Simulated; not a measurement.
**Relaxation: LuSi2Ru2**

input.yaml:

```yaml
crystal:
  lattice:
    - [0.0, 4.098864, 0.0]
    - [4.098864, 0.0, 0.0]
    - [2.049432, 2.049432, -4.666512]
  atoms:
    - { symbol: Lu, position: [0.0, 0.0, 0.0] }
    - { symbol: Si, position: [0.378, 0.378, 0.244] }
    - { symbol: Si, position: [0.622, 0.622, 0.756] }
    - { symbol: Ru, position: [0.75, 0.25, 0.5] }
    - { symbol: Ru, position: [0.25, 0.75, 0.5] }
  symmetry: { tolerance: 0.0003 }
kpoints:
  mp_grid: { grid: [7, 7, 7], shift: [0, 0, 0] }
magnetization:
  spin_polarized: false
scf:
  occupations: { method: fermi_dirac }
  lower_state_search: "off"
hamiltonian:
  pseudopotentials: { kind: paw }
  xc: pbe
basis:
  ecutwfc: 420
  fft_grid_basis: typed
relax:
  max_steps: 40
  cell: { p_target: 0.0 }
  f_tol: 0.03
output:
  forces: true
  stress: true
  eigenvalues: true
  bader: true
  populations: true
  elf: true
  write_potential: true
  volumetric_format: npy
  dos:
    e_range: [-12, 8]
    de: 0.05
    projected: { site_lists: { Lu: [Lu], Ru: [Ru], Si: [Si] } }
checkpoint:
  read: saved_state
```

Launch command:

```bash
dft run input.yaml --threads 2 --pin off --max-ram 3584MiB --backend cpu --events-out ev --progress --plain --runs-dir out
```

Origin of the cell: a database entry, scaled a little.

The smearing width isn't typed, so it takes its default of 0.1 eV.

The saved state is a converged single point of the same cell.

Excerpt of the output:

```
Lu: projections on atomic orbitals take those of the free atom [Kr 4d10] 4f14 5s2 5p6 5d1 6s2, of charge +0.00 (hamiltonian.pseudopotentials.projection_atoms); the dataset's partial waves lea […]
Pseudopotentials: kind: paw
Pseudopotential: Lu, paw, valence charge 25, recommended cutoff 420 eV (normal), Lu.paw
Pseudopotential: Si, paw, valence charge 4, recommended cutoff 420 eV (normal), Si.paw
Pseudopotential: Ru, paw, valence charge 16, recommended cutoff 420 eV (normal), Ru.paw
Functional definition: PBE
  exchange = pbe_x(kappa = kappa, mu = beta*pi^2/3)
  correlation = pbe_c(beta = beta)
Crystal: 5 atoms, lattice volume = 78.401 Å³
Basis set: ecut = 420 eV, 1539 PW (Γ), exchange–correlation on 60×60×80 points (8 copies of the dense FFT grid, shifted against one another)
Bands: 39, of which v1, the nominal top of the filled ones, is band 33 counted from 1 (32 counted from 0)
[… 10 lines left out …]
Initial density: read from a saved state, or passed on in memory by an earlier SCF of this step, an earlier step, the calling program or the single point that the run made first
Functional: x = pbe(κ = 0.804, μ = 0.219515), c = pbe(β = 0.066725)
SCF iter   1: F=—  HF=-27765.582684 eV  Δρ=1.30e-3  dr2=1.13e-3
SCF iter   2: F=—  HF=-27765.582567 eV  Δρ=6.59e-4  dr2=4.12e-4
SCF iter   3: F=—  HF=-27765.582544 eV  Δρ=2.59e-4  dr2=6.26e-5
SCF iter   4: F=—  HF=-27765.582483 eV  Δρ=1.35e-4  dr2=1.44e-5
SCF iter   5: F=—  HF=-27765.582473 eV  Δρ=2.92e-5  dr2=7.96e-7
SCF iter   6: F=-27765.582473 eV  HF=-27765.582473 eV  Δρ=8.62e-6  dr2=8.09e-8
relax step   1: F+E_penalty+E_count = -27765.582473 eV  Δ(F+E_penalty+E_count) = +0.000e0 eV  max|allowed force component| = 1.368e0 eV/Å  Δτ_max = 0.0000 Å  P = +6.228 GPa  Ω = 78.401 Å³  (6 […]
relax step   2: F+E_penalty+E_count = -27765.707422 eV  Δ(F+E_penalty+E_count) = -1.249e-1 eV  max|allowed force component| = 6.667e-1 eV/Å  Δτ_max = 0.0412 Å  P = -1.259 GPa  Ω = 82.036 Å³ […]
relax step   3: F+E_penalty+E_count = -27765.726639 eV  Δ(F+E_penalty+E_count) = -1.922e-2 eV  max|allowed force component| = 3.289e-1 eV/Å  Δτ_max = 0.0126 Å  P = -0.744 GPa  Ω = 81.996 Å³ […]
relax step   4: F+E_penalty+E_count = -27765.732596 eV  Δ(F+E_penalty+E_count) = -5.957e-3 eV  max|allowed force component| = 2.481e-2 eV/Å  Δτ_max = 0.0148 Å  P = -0.001 GPa  Ω = 81.859 Å³ […]
relax step   5: F+E_penalty+E_count = -27765.733914 eV  Δ(F+E_penalty+E_count) = -1.318e-3 eV  max|allowed force component| = 2.470e-2 eV/Å  Δτ_max = 0.0000 Å  P = +0.001 GPa  Ω = 81.859 Å³  stress off target by 1.13e-2 GPa […]
SCF 5 converged in 8 iterations: F = -27765.733914 eV  dr2 = 7.83e-13
basis re-selected at this cell: Δ(F+E_penalty+E_count) = -1.318e-3 eV, ΔP = +0.002 GPa vs the last step (what re-selecting the basis moved, of the pressure what is left beyond the Pulay corre […]
SCF converged after 8 iterations
Free energy (F): -27765.733914 eV
Harris-Foulkes:  -27765.733914 eV  (|F-HF|=0.00e0)
Internal energy: -27765.657973 eV  (E = F + TS)
E sigma→0 (E₀):  -27765.695944 eV
Entropy (-TS):   -0.075941 eV (-15.188 meV/atom)
Fermi energy:    15.962907 eV
--- Per-component energies (eV) ---
  E_band       = -189.066541
  E_kinetic    = 1538.146887
  E_local      = -10443.210618  (includes V_loc(G=0)·N_el)
  E_nonlocal   = 1314.361761
  E_hartree    = 4166.882110
  E_xc         = -714.256520
  E_vxc        = -836.345025  (∫ρ·V_xc dr)
  E_paw        = -15321.643331  (= ΣΔE_a)
  E_vpaw       = -95.783482  (= ΣTr[D̂ρ^β])
  E_aug_tail   = -0.000271  (compensation charges beyond the density's cutoff)
  E_ewald      = -8305.937991
  E_smearing   = -0.075941  (= −TS)
  Σ components = -27765.733914   (vs F -27765.733914, Δ=0.00e0)
--- Forces (eV/Å), atoms counted from 1 ---
  atom   1  Lu    -0.000000    -0.000000     0.000000
  atom   2  Si     0.000000     0.000000    -0.024701
  atom   3  Si     0.000000     0.000000     0.024701
  atom   4  Ru     0.000000     0.000000     0.000000
  atom   5  Ru     0.000000     0.000000    -0.000000
  max |Σ_I F_I| component: 0.0 eV/Å
--- Stress (GPa, compression-positive) ---
       -0.004446       0.000000       0.000000
        0.000000      -0.004446       0.000000
        0.000000       0.000000       0.011324
  P = ⅓ Tr σ = 0.0008 GPa (0.008 kbar)
--- Relaxed structure (4 steps of the walk, 4 accepted, 1 SCFs on fresh bases) ---
  F+E_penalty+E_count = -27765.733914 eV   max|allowed force component| = 2.470e-2 eV/Å   (the final SCF, on the basis selected at the relaxed cell)
  cell:  # Å, volume = 81.8590 Å³
    - [0.0, 4.152765, 0.0]
    - [4.152765, 0.0, 0.0]
    - [2.076382, 2.076382, -4.746698]
  atoms:
    - { symbol: Lu, position: [0.0, 0.0, 0.0] }
    - { symbol: Si, position: [0.370659, 0.370659, 0.258682] }
    - { symbol: Si, position: [0.629341, 0.629341, 0.741318] }
    - { symbol: Ru, position: [0.75, 0.25, 0.5] }
    - { symbol: Ru, position: [0.25, 0.75, 0.5] }
--- Löwdin populations: 5 sites ---
  site symbol       q [e]
     0     Lu     24.5251
     1     Si      4.0424
     2     Si      4.0424
     3     Ru     16.0150
     4     Ru     16.0150
  spilling = 0.005539 (of n_electrons = 65.000000)
--- Bader charges: 5 sites ---
  site symbol  charge [e]  shift [e]
     0     Lu      1.6920     0.0000
     1     Si      0.1986     0.0081
     2     Si      0.1985     0.0081
     3     Ru     -1.0446     0.0081
     4     Ru     -1.0446     0.0081
  estimated error of the sums over rays = 1.0e-3 e
```

The starting structure.

Space group I4/mmm (No. 139); the run's cell has a = 4.099 Å, b = 4.099 Å, c = 5.493 Å, α = 68.09°, β = 68.09°, γ = 90.00°. Shortest distances: Si–Si 2.28 Å, Ru–Si 2.37 Å, Ru–Ru 2.90 Å, Lu–Ru 3.11 Å, Lu–Si 3.11 Å.

After:

Space group I4/mmm (No. 139); the run's cell has a = 4.153 Å, b = 4.153 Å, c = 5.582 Å, α = 68.16°, β = 68.16°, γ = 90.00°. Shortest distances: Ru–Si 2.37 Å, Si–Si 2.46 Å, Ru–Ru 2.94 Å, Lu–Ru 3.15 Å, Lu–Si 3.18 Å.

- Free energy lowered by: 30.3 meV/atom
- Volume change: 4.41 %
- Final pressure: 0.00 GPa
- Relaxation steps listed: 5

Caveats: no moments, though an odd count or open d shells may carry them; no spin-orbit coupling, though heavy elements are present; the relaxation held the start's symmetry, so the end may be a saddle point.

Time: 47 s on 2 threads of Arm Neoverse V2 (shared host), peak memory 0.46 GiB, from a saved density.
